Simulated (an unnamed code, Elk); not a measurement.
Code against code: ScBi (Fm-3m)

```yaml
crystal:
  lattice:
    - [0.00000, 3.01210, 3.01210]
    - [3.01210, 0.00000, 3.01210]
    - [3.01210, 3.01210, 0.00000]
  atoms:
    - { symbol: Sc, position: [0.50000, 0.50000, 0.50000] }
    - { symbol: Bi, position: [0.00000, 0.00000, 0.00000] }
```

Cell and positions are as listed in the database, not relaxed. Both programs use PBEsol, scalar-relativistic bands, a 8×8×8 mesh for the density and a 16×16×16 mesh for the levels. Elk 11.2.3 with local patches: APW+lo, RKmax 7.5, extra and conduction local orbitals on the fine mesh. The unnamed code: LAPW with a basis error target of 1 meV/atom.

Q: How do the interband spectra along x compare, as means of ε₂ over windows of 3 eV (independent particles; Gaussian lines of σ = 0.15 eV in the unnamed code, Lorentzian lines of half width 0.19 eV in Elk)?

A: 

```json
{"window (eV)": "3 to 6", "Elk": "9.78", "unnamed code": "10.00", "unnamed code/Elk": "1.02"}
{"window (eV)": "6 to 9", "Elk": "3.02", "unnamed code": "2.93", "unnamed code/Elk": "0.97"}
{"window (eV)": "9 to 12", "Elk": "1.06", "unnamed code": "0.98", "unnamed code/Elk": "0.92"}
{"window (eV)": "12 to 15", "Elk": "0.53", "unnamed code": "0.50", "unnamed code/Elk": "0.94"}
{"window (eV)": "15 to 18", "Elk": "0.19", "unnamed code": "0.16", "unnamed code/Elk": "0.84"}
{"window (eV)": "18 to 21", "Elk": "0.15", "unnamed code": "0.14", "unnamed code/Elk": "0.90"}
{"window (eV)": "21 to 24", "Elk": "0.15", "unnamed code": "0.13", "unnamed code/Elk": "0.89"}
```

Lorentzian tails move some weight between windows, most of all next to a gap or a strong peak.

Caveats: no spin-orbit coupling on heavy atoms; these sums move with the mesh, by several per cent and more for small sheets; Fermi surface not resolved by the mesh.

Wall-clock, with 2 atoms in the input: PBEsol band structure in the unnamed code, 2.6 min, on one thread of Intel Xeon Platinum 8259CL (Skylake/Cascade Lake). Time covers all that its run computed. The hosts were shared with other jobs. The unnamed code was a development build.
